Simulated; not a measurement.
**BW2: further runs on the relaxed cell**

An exercise on one series of results from a longer session: the logs are not shown, and one member is left open.

Program: an electronic-structure code. Level of theory: DFT PBE, scalar-relativistic, plane waves, PAW. These are calculated values, not measurements.

1 further run of the same task is left out (set aside as unsound or not needed).

## The system as given

It takes space group I4/mcm (No. 140, tetragonal). The conventional cell has a = 5.580 Å, b = 5.580 Å, c = 4.790 Å, α = 90.00°, β = 90.00°, γ = 90.00°. B (site symmetry 422) has 8 W at 2.39 Å and 2 B at 2.40 Å as nearest neighbours. W (site symmetry m2m) is surrounded by 4 B at 2.39 Å and 3 W at 2.69 to 2.71 Å.

Structure file:

```cif
data_structure
_symmetry_space_group_name_H-M 'P 1'
_symmetry_Int_Tables_number 1
_cell_length_a 4.6157
_cell_length_b 4.6157
_cell_length_c 4.6157
_cell_angle_alpha 105.621
_cell_angle_beta 105.621
_cell_angle_gamma 117.480
_cell_volume 74.58
loop_
_atom_site_label
_atom_site_type_symbol
_atom_site_fract_x
_atom_site_fract_y
_atom_site_fract_z
_atom_site_occupancy
B1 B 0.25000 0.25000 0.00000 1
B2 B 0.75000 0.75000 0.00000 1
W1 W 0.67013 0.17013 0.84026 1
W2 W 0.17013 0.32987 0.50000 1
W3 W 0.32987 0.82987 0.15974 1
W4 W 0.82987 0.67013 0.50000 1
```

This cell was relaxed beforehand with the same method: volume 12.43 Å³/atom, gap on the mesh none (metal).

Set-up of the first run:

input.yaml reads:

```yaml
crystal:
  lattice:
    - [-2.7899795185, 2.7899795185, 2.3952031298]
    - [2.7899795185, -2.7899795185, 2.3952031298]
    - [2.7899795185, 2.7899795185, -2.3952031298]
  atoms:
    - { symbol: B, position: [0.25, 0.25, 0.0] }
    - { symbol: B, position: [0.75, 0.75, 0.0] }
    - { symbol: W, position: [0.6701280187, 0.1701280187, 0.8402560374] }
    - { symbol: W, position: [0.1701280187, 0.3298719813, 0.5] }
    - { symbol: W, position: [0.3298719813, 0.8298719813, 0.1597439626] }
    - { symbol: W, position: [0.8298719813, 0.6701280187, 0.5] }
basis:
  ecutwfc: 420
kpoints:
  mp_grid: { grid: [10, 10, 10] }
hamiltonian:
  xc: pbesol
scf:
  occupations: { method: gaussian, width: 0.1 }
output:
  forces: true
  stress: true
  eigenvalues: true
relax:
  adjacent_minimum: "off"
  f_tol: 0.005
  max_steps: 50
  cell: { stress_tol: 0.05 }
```

Started as:

```sh
> dft run input.yaml --threads 2 --pin off --max-ram 5120MiB --backend cpu --events-out ev --progress --plain --runs-dir out
```

Among the steps run: Relaxing with PBEsol; The cell under PBE+D3(BJ); Relaxing with LDA; Relaxing with r2SCAN.

One table of the session follows, with a row left open; its other results are not shown here.

| functional | a (Å) | b (Å) | c (Å) | volume (Å³/atom) |
| --- | --- | --- | --- | --- |
| PBE | 4.616 | 4.616 | 4.616 | 12.43 |
| PBEsol | 4.579 | 4.579 | 4.579 | 12.13 |
| PBE+D3(BJ) | 4.581 | 4.581 | 4.581 | 12.15 |
| LDA | 4.552 | 4.552 | 4.552 | 11.93 |
| r2SCAN | ? | ? | ? | ? |

Estimate the missing values for r2SCAN.

**Answer.** a (Å): 4.596; b (Å): 4.596; c (Å): 4.596; volume (Å³/atom): 12.26. In the column «a (Å)» it lies between PBE+D3(BJ) (4.581) and PBE (4.616).

The volumes rise in the order LDA, PBEsol, PBE+D3(BJ), r2SCAN, PBE, over 4.2 %. r2SCAN comes nearest to the reported cell (+0.0 %). The runs treat W without spin-orbit coupling.

Wall-clock times with 6 atoms in the input, where recorded: PBE+D3(BJ) cell relaxation, 40 s; LDA cell relaxation, 48 s; PBEsol cell relaxation, 49 s; PBE cell relaxation, 56 s; r2SCAN cell relaxation, 2.2 min. They ran on 2 threads of Intel Xeon at 2.7 GHz. Each time covers all that its run computed. The hosts were shared with other jobs. The program was a development build.
